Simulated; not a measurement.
**LuRh2Si2 (I4/mmm): equation of state**

An exercise on one series of results from a longer session: the logs are not shown, and one member is left open.

Program: an electronic-structure code. Level of theory: DFT r²SCAN, scalar-relativistic, plane waves, PAW. These are calculated values, not measurements.

## The starting structure

It takes space group I4/mmm (No. 139, tetragonal). Conventional cell: a = 4.006 Å, b = 4.006 Å, c = 9.854 Å, α = 90.00°, β = 90.00°, γ = 90.00°. Lu (site symmetry 4/mmm) has 8 Si at 3.07 Å and 8 Rh at 3.17 Å as nearest neighbours. Around Si (site symmetry 4mm) lie 4 Rh at 2.37 Å and 1 Si at 2.38 Å and 4 Lu at 3.07 Å. Rh (site symmetry -4m2) has 4 Si at 2.37 Å as nearest neighbours.

Coordinates:

```
Lu Si Rh
1.0
    -2.00283    2.00283    4.92676
     2.00283   -2.00283    4.92676
     2.00283    2.00283   -4.92676
Lu Si Rh
1 2 2
Direct
  0.00000 0.00000 0.00000
  0.37945 0.37945 0.00000
  0.62055 0.62055 0.00000
  0.75000 0.25000 0.50000
  0.25000 0.75000 0.50000
```

An earlier run at r²SCAN left this cell at 15.810 Å³/atom and -0.01 GPa (14×14×14 mesh).

Volume factors to run: 0.980, 1.020, 0.960, 1.040.

Set-up of the first run:

The input, input.yaml:

```yaml
crystal:
  lattice:
    - [-1.9893903156, 1.9893903156, 4.8936935447]
    - [1.9893903156, -1.9893903156, 4.8936935447]
    - [1.9893903156, 1.9893903156, -4.8936935447]
  atoms:
    - { symbol: Lu, position: [0.0, 0.0, 0.0] }
    - { symbol: Si, position: [0.3794466352, 0.3794466352, 0.0] }
    - { symbol: Si, position: [0.6205533648, 0.6205533648, 0.0] }
    - { symbol: Rh, position: [0.75, 0.25, 0.5] }
    - { symbol: Rh, position: [0.25, 0.75, 0.5] }
basis:
  ecutwfc: 500
  ecutrho_ratio: 4
kpoints:
  mp_grid: { grid: [14, 14, 14] }
hamiltonian:
  xc: r2scan
scf:
  occupations: { method: gaussian, width: 0.05 }
output:
  forces: true
  stress: true
  eigenvalues: true
relax:
  f_tol: 0.01
  max_steps: 40
  cell: { stress_tol: 0.1, fix: [volume] }
```

On the command line:

```
> dft run input.yaml --threads 2 --pin off --max-ram 5120MiB --backend cpu --events-out ev --progress --plain --runs-dir out
```

Among the steps run: At 0.980 of the relaxed volume; Volume × 1.020; At 0.960 of the relaxed volume; At 1.040 of the relaxed volume.

One table of the session follows, with a row left open; its other results are not shown here.

It belongs to the step «The fit». 

| volume (Å³/atom) | energy (meV/atom) | pressure (GPa) |
| --- | --- | --- |
| 15.178 | 14.68 | 7.76 |
| 15.494 | 3.52 | 3.65 |
| 15.810 | 0.00 | -0.01 |
| 16.127 | ? | ? |
| 16.443 | 12.68 | -6.14 |

Q: Estimate the row for volume (Å³/atom) = 16.127 from the others.

Worked estimate for «energy (meV/atom)». A straight line through the neighbours (15.810, 0.00) and (16.443, 12.68) gives 0.00 + (12.68 − 0.00) × (16.127 − 15.810) / (16.443 − 15.810) = 6.35; a parabola fitted to 3 rows on both sides gives 3.06.

**Answer.** energy (meV/atom): 3.32; pressure (GPa): -3.25. In «energy (meV/atom)» the line misses by +3.03 and the parabola by -0.26.

Wall time of the runs with 5 atoms in the input, where recorded: r2SCAN fixed-volume relaxation (4 runs), 58 to 70 s each; r2SCAN single point, 70 s. They ran on 2 threads of AMD EPYC 9R45 (Zen 5). The times give a sense of scale, and aren't a controlled comparison. The hosts were shared, so the times are rough. The program was a development build.
